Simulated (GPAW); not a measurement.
The system is SiC (Moissanite 3C).

```
Si C
1.0
     0.00000    2.17900    2.17900
     2.17900    0.00000    2.17900
     2.17900    2.17900    0.00000
Si C
1 1
Direct
  0.00000 0.00000 0.00000
  0.75000 0.75000 0.75000
```

```yaml
Program: GPAW 26.7.0
Task: relaxation of cell and atoms
Functional: RPBE
Potentials_or_basis: the program's PAW data sets (release 1.2.1) made for this functional
Cutoff: 800 eV
Basis: pw
k_mesh: 10 × 10 × 10
Occupations: fermi-dirac, width 0.05 eV
Spin: no spin polarisation
```

At the start: pressure 7.8 GPa; volume 10.35 Å³/atom.

Q: Where does the relaxation end?

A: Over 4 steps the energy falls by 9.4 meV/atom and the volume is 10.72 Å³/atom (+3.6 %); space group F-43m (No. 216, to 0.05 Å).

Step by step:
```
step  energy change (eV)  largest force (eV/Å)  pressure (GPa)  volume (Å³)
   1              0.0000                0.0000            7.81        20.69
   2             -0.0095                0.0000            5.31        20.92
   3             -0.0187                0.0000            0.17        21.42
   4             -0.0188                0.0000            0.00        21.44
```

Final structure:
```cif
data_structure
_symmetry_space_group_name_H-M 'P 1'
_symmetry_Int_Tables_number 1
_cell_length_a 3.1182
_cell_length_b 3.1182
_cell_length_c 3.1182
_cell_angle_alpha 60.000
_cell_angle_beta 60.000
_cell_angle_gamma 60.000
_cell_volume 21.44
loop_
_atom_site_label
_atom_site_type_symbol
_atom_site_fract_x
_atom_site_fract_y
_atom_site_fract_z
_atom_site_occupancy
Si1 Si 0.00000 0.00000 0.00000 1
C1 C 0.75000 0.75000 0.75000 1
```

Caveat: the real-space grid changes only in steps as the cell moves.

Cost: the RPBE cell relaxation behind this (2 atoms in its input) took 47 s on one thread of Arm Neoverse V1. The host was shared, so the time is rough.
